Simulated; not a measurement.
The following input was run with an electronic-structure code.

```yaml
crystal:
  lattice:
    - [4.3226323353, 0.2053124555, 0.0257734519]
    - [-1.9835103654, 3.7805360901, 0.1509735231]
    - [0.031032643, 0.227818588, 4.827604436]
  atoms:
    - { symbol: Ba, position: [0.3283255344, 0.6637903376, -0.0056180842] }
    - { symbol: Ga, position: [-0.0026122816, -0.0052565574, 0.5529706038] }
    - { symbol: Ge, position: [0.6644628705, 0.3336288827, 0.447613417] }
    - { symbol: H, position: [0.0098238767, 0.007837337, 0.8849340634] }
basis:
  ecutwfc: 420
kpoints:
  mp_grid: { grid: [10, 10, 8] }
hamiltonian:
  xc: pbe
scf:
  occupations: { method: gaussian, width: 0.1 }
output:
  forces: true
  stress: true
  eigenvalues: true
  populations: true
```

It can be run as
```bash
dft run input.yaml --threads 1 --pin off --backend cpu --events-out ev --progress --plain --runs-dir out  # memory cap (--max-ram) not shown
```

Computed with an electronic-structure code, DFT PBE, scalar-relativistic, plane waves, PAW.

Abridged output (iterations and final results):

```
SCF iter   1: F=—  HF=-14045.050948 eV  |F-HF|=—  |Δ(HF+E_count)|=         —  Δρ=2.23e-3  dr2=5.63e-3  ethr=1.77e-3  ⟨swp⟩=7.1  Hψ=46466  notcnv=0
SCF iter   2: F=—  HF=-14045.048804 eV  |F-HF|=—  |Δ(HF+E_count)|=   2.14e-3  Δρ=1.44e-3  dr2=2.74e-3  ethr=1.48e-5  ⟨swp⟩=3.0  Hψ=20442  notcnv=0
SCF iter   3: F=—  HF=-14045.048739 eV  |F-HF|=—  |Δ(HF+E_count)|=   6.55e-5  Δρ=8.11e-4  dr2=4.22e-4  ethr=7.20e-6  ⟨swp⟩=2.0  Hψ=16567  notcnv=0
SCF iter   4: F=—  HF=-14045.048292 eV  |F-HF|=—  |Δ(HF+E_count)|=   4.46e-4  Δρ=2.29e-4  dr2=4.59e-5  ethr=1.11e-6  ⟨swp⟩=2.0  Hψ=16566  notcnv=0
SCF iter   5: F=—  HF=-14045.048261 eV  |F-HF|=—  |Δ(HF+E_count)|=   3.13e-5  Δρ=1.05e-4  dr2=1.21e-5  ethr=1.21e-7  ⟨swp⟩=2.0  Hψ=15954  notcnv=0
SCF iter   6: F=—  HF=-14045.048261 eV  |F-HF|=—  |Δ(HF+E_count)|=   1.54e-7  Δρ=4.90e-5  dr2=3.00e-6  ethr=3.18e-8  ⟨swp⟩=2.0  Hψ=16566  notcnv=0
SCF iter   7: F=—  HF=-14045.048260 eV  |F-HF|=—  |Δ(HF+E_count)|=   8.61e-7  Δρ=1.79e-5  dr2=3.71e-7  ethr=7.91e-9  ⟨swp⟩=2.0  Hψ=16567  notcnv=0
SCF iter   8: F=-14045.048260 eV  HF=-14045.048260 eV  |F-HF|=9.97e-10  |Δ(HF+E_count)|=   4.25e-8  Δρ=5.08e-6  dr2=3.32e-8  ethr=2.63e-10  ⟨swp⟩=5.0  Hψ=42881  notcnv=0
SCF 1 converged in 8 iterations: F = -14045.048260 eV  dr2 = 3.32e-8
SCF converged after 8 iterations
Free energy (F): -14045.048260 eV
Harris-Foulkes:  -14045.048260 eV  (|F-HF|=9.97e-10)
Internal energy: -14045.047356 eV  (E = F + TS)
E sigma→0 (E₀):  -14045.047808 eV
Entropy (-TS):   -0.000904 eV (-0.226 meV/atom)
Fermi energy:    9.234852 eV
--- Per-component energies (eV) ---
  E_band       = -204.634592
  E_kinetic    = 412.810603
  E_local      = -4966.470286  (includes V_loc(G=0)·N_el)
  E_nonlocal   = 899.945408
  E_hartree    = 2239.694501
  E_xc         = -324.051053
  E_vxc        = -272.998477  (∫ρ·V_xc dr)
  E_paw        = -9233.176041  (= ΣΔE_a)
  E_vpaw       = -757.314974  (= ΣTr[D̂ρ^β])
  E_aug_tail   = -0.001020  (compensation charges beyond the density's cutoff)
  E_ewald      = -3073.799469
  E_smearing   = -0.000904  (= −TS)
--- Forces (eV/Å), atoms counted from 1 ---
  atom   1  Ba     0.34795202    -0.16435395     0.27317247
  atom   2  Ga    -0.04967774     0.02730329    -0.91933098
  atom   3  Ge    -0.11055328     0.18793708    -0.15021471
  atom   4  H     -0.18774112    -0.05087709     0.79642567
--- Stress (GPa, compression-positive) ---
        6.081527      -4.942376       1.957879
       -4.942376      -0.844733      -4.790253
        1.957878      -4.790252       8.394292
  P = ⅓ Tr σ = 4.5437 GPa (45.437 kbar)
--- Band table (eV; the first three rows and the last of 404) ---
  k-point 0: bands = ["-18.0285", "-14.5250", "-14.5206", "-14.4541", "-14.4469", "-14.4283", "-5.6378", "-5.5603", "-5.5402", "-5.5068", "-5.4999", "-3.4852", "-3.1235", "-3.0865", "-0.7331", "4.5626", "8.1058", "8.4204", "8.5459", "9.4046", "12.1422", "12.6221", "12.8929"]
  k-point 1: bands = ["-18.0272", "-14.5250", "-14.5206", "-14.4541", "-14.4469", "-14.4282", "-5.6364", "-5.5599", "-5.5398", "-5.5074", "-5.5004", "-3.5769", "-3.1215", "-3.0843", "-0.5629", "4.4097", "8.1773", "8.3720", "8.6386", "9.4993", "11.6304", "12.1355", "12.8706"]
  k-point 2: bands = ["-18.0240", "-14.5249", "-14.5206", "-14.4542", "-14.4469", "-14.4281", "-5.6331", "-5.5587", "-5.5388", "-5.5091", "-5.5016", "-3.7703", "-3.1165", "-3.0784", "-0.1550", "4.0172", "8.3184", "8.4327", "8.8444", "9.5919", "10.9986", "11.7308", "12.2566"]
  k-point 403: bands = ["-17.9640", "-14.5264", "-14.5175", "-14.4545", "-14.4462", "-14.4261", "-5.6191", "-5.5758", "-5.5282", "-5.5178", "-5.5016", "-3.8049", "-3.5083", "-3.2728", "1.1480", "2.6520", "5.5385", "6.7801", "8.4697", "10.3407", "13.7908", "14.1216", "14.4690"]
--- Löwdin populations: 4 sites ---
  site symbol q [e]
     0     Ba      8.1718
     1     Ga     13.4803
     2     Ge     14.7577
     3      H      1.2587
  spilling = 0.008724 (of n_electrons = 38.000000)
```

Self-consistency was reached.

Timing: the PBE single point behind this (4 atoms in its input) took 58 s of wall time on one thread (processor not recorded). The program was a development build.
